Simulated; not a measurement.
# LaNiO3

Level of theory: DFT, PBE+U (U_eff = 6.2 eV on Ni 3d), scalar-relativistic, collinear spin; plane waves to 420 eV with PAW datasets, Γ-centred 6×6×6 mesh, 0.05 eV Gaussian smearing; PAW files: the program's generated set soft_2.

```xyz
10
Lattice="2.8000 1.6166 4.3985 -2.8000 1.6166 4.3985 0.0000 -3.2332 4.3985" Properties=species:S:1:pos:R:3 pbc="T T T"
La    0.0000    0.0000    3.2989
La    0.0000    0.0000    9.8967
Ni    0.0000    0.0000    0.0000
Ni    0.0000    0.0000    6.5978
O     0.3811    1.6166    7.6974
O    -1.5906   -0.4783    7.6974
O     1.2095   -1.1383    7.6974
O    -0.3811   -1.6166    5.4982
O     1.5906    0.4783    5.4982
O    -1.2095    1.1383    5.4982
```

The chain of runs began from a cell as deposited in COD, expanded in volume.

Magnetic state: ferromagnetic, site spin moments Ni 1.38; O -0.14 μB.

The cell has space group R-3c (read at 0.01 Å). In it the stress is -0.07, -0.07, 0.02, 0.00, 0.00, 0.00 GPa, so the shape isn't fully relaxed, and the largest force component 0.003 eV/Å. Each change below starts from this cell, without further relaxation. Stress is in GPa, positive in compression, in the order xx, yy, zz, yz, xz, xy; energies are counted from the cell above and are free energies with the smearing's entropy, which match forces and stress in a metal.

Q: What happens when atom 2 (La) is moved by 0.20 Å along x?

A: The energy changes by 198.9 meV per cell, and the force on it along the shift is -2.138 eV/Å (−F/u = 10.69 eV/Å²). Stress: 3.40, -0.99, 0.66, -0.02, 0.00, 0.00.
| atom | Fx (eV/Å) | Fy | Fz |
| --- | --- | --- | --- |
| La1 | 0.486 | 0.000 | 0.000 |
| La2 | -2.138 | 0.000 | 0.000 |
| Ni3 | 0.234 | -0.084 | -0.060 |
| Ni4 | 0.234 | 0.084 | 0.060 |
| O5 | 0.154 | 0.000 | 0.000 |
| O6 | -0.003 | -0.054 | -0.129 |
| O7 | -0.003 | 0.054 | 0.129 |
| O8 | 0.799 | 0.000 | 0.000 |
| O9 | 0.119 | 0.023 | 0.032 |
| O10 | 0.119 | -0.023 | -0.032 |
In a harmonic crystal the energy would rise by −½F·u = ½ × 10.69 × 0.20² eV = 213.8 meV, close to the run's value; the rest is anharmonic or numerical.

Q: What stress follows from an engineering strain of 3 % in xx, atoms carried along?

A: -7.13, -3.09, -2.58, 0.22, 0.00, 0.00 GPa; the energy changes by 83.5 meV per cell. Spin moments: Ni 1.42; O -0.16, -0.15 μB.
| atom | Fx (eV/Å) | Fy | Fz |
| --- | --- | --- | --- |
| La1 | -0.156 | 0.000 | 0.000 |
| La2 | 0.156 | 0.000 | 0.000 |
| Ni3 | 0.000 | 0.000 | 0.000 |
| Ni4 | 0.000 | 0.000 | 0.000 |
| O5 | 0.210 | 0.000 | 0.000 |
| O6 | -0.048 | 0.060 | -0.001 |
| O7 | -0.048 | -0.060 | 0.001 |
| O8 | -0.210 | 0.000 | 0.000 |
| O9 | 0.048 | -0.060 | 0.001 |
| O10 | 0.048 | 0.060 | -0.001 |
The change of the stress over the strain gives a clamped-atom stiffness of about 235 GPa for this component, a secant value that lies under the elastic constant in tension and over it in compression, by several per cent for each per cent of strain.
In a harmonic crystal the energy would rise by V(½Cε² − σ₀ε), with σ₀ the stress of the unstrained cell, = 80.6 meV, close to the run's value; the rest has the sign of the anharmonic part, which a secant stiffness overstates.

With a Hubbard U or exact exchange the result depends on the state in which the open shell ends, and a lower one can't be excluded. No spin–orbit coupling, a notable omission for heavy elements. Site moments are of spin, integrated over atomic spheres. The relaxed cell is 6 % larger in volume than the cell of this structure in the Crystallography Open Database (11.25 Å³/atom, 1992).

Time and hardware: 3 timed runs behind this (inputs of 10 atoms) needed 46 to 74 s of wall time each, on 4 threads of AMD EPYC 7R43 (Zen 3). Launch command: `dft run input.yaml --threads 4 --pin off --max-ram 8192MiB --backend cpu --events-out ev --progress --plain --runs-dir out`. The hosts were shared with other jobs. The program was a development build.
